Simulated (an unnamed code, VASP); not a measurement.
**NbH: VASP beside the unnamed code**

```
Nb H
1.0
     0.00000    2.22405    2.22405
     2.22405    0.00000    2.22405
     2.22405    2.22405    0.00000
Nb H
1 1
Direct
  0.00000 0.00000 0.00000
  0.25000 0.25000 0.25000
```

Alike in both runs: functional PBE; k mesh 8 × 8 × 8; occupations gaussian, width 0.1 eV; no spin polarisation.

The unnamed code relaxed the structure, and its values are those at the end. VASP's run is a single point on that final structure, the one shown.

|  | VASP | unnamed code |
| --- | --- | --- |
| version | VASP 6.6.1 | unnamed code |
| potentials or method | VASP PAW PBE potentials, release 64 (Nb_sv, H) | scalar-relativistic, plane waves, PAW |
| plane-wave cutoff (eV) | 520 | 420 |
| valence electrons in the cell | 14 | 14 |

```csv
,VASP,unnamed code,unnamed code less VASP
gap on the k mesh at the Fermi level (eV),none,none,-
pressure (GPa),-0.2,0.2,+0.41
```

A gap of «none» marks a metal or a gap that the smearing closes. The functional is the same, so the differences come from potentials, cutoffs and numerics.
